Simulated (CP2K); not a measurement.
NiS:

```
CELL_PARAMETERS angstrom
3.42500 0.00000 0.00000
-1.71250 2.96614 0.00000
0.00000 0.00000 5.34000
ATOMIC_POSITIONS crystal
Ni 0.00000 0.00000 0.50000
Ni 0.00000 0.00000 0.00000
S 0.66667 0.33333 0.75000
S 0.33333 0.66667 0.25000
```

Base run:

```yaml
Program: CP2K 2026.2
Functional: PBE
Potentials_or_basis: GTH_POTENTIALS Ni GTH-PBE-q18; POTENTIAL_UZH S GTH-PBE-q6; DZVP-MOLOPT-SR-GTH, DZVP-MOLOPT-PBE-GTH basis
Density_cutoff: 8163 eV
k_mesh: 7 × 7 × 4
Occupations: fermi-dirac, width 0.05 eV
Spin: collinear spin, antiferromagnetic start
Starting_moments: "[1.0, -1.0, 0.0, 0.0] μB"
```

Its results: band gap on the k mesh none (metal or under the smearing width); pressure 1.1 GPa; net moment 0.00 μB per cell.

**Question.** The run is repeated on the same cell with these changes: spin from collinear spin, antiferromagnetic start to collinear spin, zero start; moments at the start from [1.0, -1.0, 0.0, 0.0] to [0.0, 0.0, 0.0, 0.0]. What comes out?

**Answer.** Band gap on the k mesh none (metal or under the smearing width); pressure -1.1 GPa; net moment 0.00 μB per cell.

Caveats: the basis of atomic orbitals isn't converged, which shifts pressures, moduli and gaps.

Time and hardware: of two timed runs behind this (PBE single point; inputs of 4 atoms), the shorter needed 59 s of wall time and the longer 8.5 min, on one thread of Arm Neoverse V2. Launch command: `OMP_NUM_THREADS=1 cp2k.psmp -i nis_scf.inp -o nis_scf.out`. The hosts were shared, so the times are rough.
